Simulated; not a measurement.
Space group P4/mmm (No. 123). a = 2.782 Å, b = 2.782 Å, c = 3.525 Å, α = 90.00°, β = 90.00°, γ = 90.00°
```tsv
atom	site	symmetry	x	y	z
Mn	1d	4/mmm	0.5000	0.5000	0.5000
Ir	1a	4/mmm	0.0000	0.0000	0.0000
```

Equation of state of this MnIr structure (not necessarily the ground state), with shape and atoms relaxed at each volume where symmetry leaves them free. It has no gap at any of these volumes. All numbers below come from an electronic-structure code, DFT PBE, scalar-relativistic, plane waves, PAW.

Settings: cutoff 420 eV, Γ-centred mesh 16×16×12 on the computed 2-atom cell, Gaussian smearing of 0.10 eV; collinear spin.

| V (Å³/atom) | E − E(largest V) (meV/atom) | P (GPa) |
| --- | --- | --- |
| 12.002 | -10.84 | 24.95 |
| 12.411 | -58.53 | 12.57 |
| 12.820 | -76.98 | 2.25 |
| 13.229 | -71.35 | -6.07 |
| 13.639 | -49.96 | 0.02 |
| 14.048 | -42.90 | -5.51 |
| 14.457 | -22.61 | -10.14 |
| 15.002 | 0.00 | -12.74 |

**Question.** Does one Birch–Murnaghan curve describe these points?

**Answer.** Not well: the fit leaves 3.33 meV/atom rms, which suggests a change of structure or state along the series.

Spin-orbit coupling is left out, which matters for the bands of heavy elements. Only parallel moments were tried here.

Wall times with 2 atoms in the input, where recorded: PBE fixed-volume relaxation (7 runs), 81 s to 5.5 min each on one thread of Arm Neoverse V1; PBE cell relaxation, 7.9 min on one thread of AMD EPYC (Zen 3). Each time covers all that its run computed. The hosts were shared, so the times are rough. The program was a development build.
